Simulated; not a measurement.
Li2S with nitrogen replacing S: do the settings matter for the field gradients?

Cell: a supercell of Li2S (antifluorite type, Fm-3m) built from an entry of the Crystallography Open Database (COD) (the entry's cell lengths or inner coordinates differ somewhat from later room-temperature determinations), with all atoms left at the host's positions.

```cif
data_Li16S7N
_symmetry_space_group_name_H-M 'Fm-3m'
_symmetry_Int_Tables_number 225
_cell_length_a 11.3780
_cell_length_b 11.3780
_cell_length_c 11.3780
_cell_angle_alpha 90.000
_cell_angle_beta 90.000
_cell_angle_gamma 90.000
loop_
_atom_site_label
_atom_site_type_symbol
_atom_site_symmetry_multiplicity
_atom_site_Wyckoff_symbol
_atom_site_fract_x
_atom_site_fract_y
_atom_site_fract_z
Li1 Li 32 f 0.1250 0.1250 0.1250
Li4 Li 32 f 0.6250 0.3750 0.3750
N N 4 a 0.0000 0.0000 0.0000
S18 S 24 d 0.2500 0.2500 0.0000
S24 S 4 b 0.5000 0.5000 0.5000
```

One atom of each set is listed; the run and its k-mesh use a cell of 24 atoms with edges of 8.05, 8.05, 8.05 Å.

Reference run. Level of theory: DFT, PBE, plane waves and PAW, scalar-relativistic, 420 eV cutoff, Γ-centred 3×3×3 k-points, Fermi–Dirac smearing 0.01 eV, cell charge -1.

(1) The input is changed as follows: `total_charge`: -1 → 0; `scf.initial_density.chi_scale`: not typed → 0.3. What happens to V_zz (10²¹ V/m²) and η?

Results:

(1) 

```json
{"site": "Li1", "V_zz reference": "-0.12", "η reference": "0.00", "V_zz changed": "-0.016", "η changed": "0.00"}
{"site": "N", "V_zz reference": "0.00", "η reference": "–", "V_zz changed": "0.00", "η changed": "–"}
{"site": "S18", "V_zz reference": "-1.81", "η reference": "0.01", "V_zz changed": "0.55", "η changed": "0.61"}
```

The largest change of V_zz is on S18, from -1.81 to 0.55. Where |V_zz| stays above 0.1, η moves most on S18, from 0.01 to 0.61. V_zz changes sign on S18 (same axis). Other sites with |V_zz| of 0.02 or less aren't listed. The changed cell is neutral, so it isn't the same charge state. It has an odd number of electrons and no spin polarisation, so the extra carrier is shared by both spins and spread out, where a real one carries spin and can localise. The gap no longer holds the Fermi energy in the changed run, so its gradients also hang on the k-mesh and the smearing. SCF iterations: 8 and 10.

On the reference run: The defect repeats with the cell of 24 atoms, so it feels its images: sites between two images don't show the values beside a lone defect, and zeros or small values of η there can come from the images' arrangement. A uniform background compensates the cell's charge. With these PAW files V_zz is typically within 2 to 3 % of all-electron values, but misses above 10 % occur on Li. With a gap of 0.8 eV on this mesh, small gradients can still move by 0.1 × 10²¹ V/m² or more as the k-mesh gets denser. The neighbours have not yet relaxed around the defect (largest force 1.1 eV/Å), so a real crystal will differ.

Of two timed runs behind this (inputs of 24 atoms), the shorter took 14 s of wall time and the longer 15 s, on one thread of Arm Neoverse V2. Launch command: `dft run input.yaml --threads 1 --pin off --max-ram 2560MiB --backend cpu --events-out ev --progress --plain --runs-dir out`. The machines were shared, and the program was a development build.
